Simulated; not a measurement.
# Al3V: one input, then a changed one

The cell is the one relaxed in the Materials Project (mp-2554), not relaxed further here; entries there can be hypothetical.

First run: DFT, LDA, all-electron LAPW, scalar-relativistic.

Command: `dft run input.yaml --threads 1 --pin off --max-ram 4096MiB --backend cpu --events-out ev --progress --plain --runs-dir out` The run took about 130 s on 1 thread of a shared machine.

```yaml
crystal:
  lattice:
    - [-1.8707112942, 1.8707112942, 4.1189881939]
    - [1.8707112942, -1.8707112942, 4.1189881939]
    - [1.8707112942, 1.8707112942, -4.1189881939]
  atoms:
    - { symbol: Al, position: [0.5, 0.5, 0.0] }
    - { symbol: Al, position: [0.75, 0.25, 0.5] }
    - { symbol: Al, position: [0.25, 0.75, 0.5] }
    - { symbol: V, position: [0.0, 0.0, 0.0] }
kpoints:
  mp_grid: { grid: [15, 15, 15] }
  band_path:
    path:
      - [0.0, 0.0, 0.0]
      - [0.0, 0.0, 0.5]
      - [0.25, 0.25, 0.25]
      - [0.0, 0.5, 0.0]
      - [0.0, 0.0, 0.0]
      - [0.5, 0.5, -0.5]
      - [0.3015670694, 0.6984329306, -0.3015670694]
      - [-0.3015670694, 0.3015670694, 0.3015670694]
      - [0.0, 0.0, 0.0]
    npoints: 8
scf:
  occupations: { method: fermi_dirac, width: 0.05 }
hamiltonian:
  xc: lda
  pseudopotentials: { kind: all_electron, lapw: { basis_error: 0.001 } }
output:
  forces: true
  stress: true
  eigenvalues: true
  fatbands: true
  populations: true
  dos: { projected: true, de: 0.2, e_range: [-14, 8] }
```

Result: converged; pressure -3.65 GPa; no gap on the k mesh; 9 SCF iterations.

The input is then changed:

```diff
@@ -24,5 +24,5 @@
     npoints: 8
 scf:
-  occupations: { method: fermi_dirac, width: 0.05 }
+  occupations: { method: fermi_dirac, width: 0.005 }
 hamiltonian:
   xc: lda
@@ -32,6 +32,4 @@
   stress: true
   eigenvalues: true
-  fatbands: true
   populations: true
-  dos: { projected: true, de: 0.2, e_range: [-14, 8] }
```

(1) Predict the outcome of the changed run.

## Answers

(1) It converged; energy at zero smearing +0.1 meV/atom from the first run; pressure -3.67 GPa; no gap on the k mesh; 9 SCF iterations.
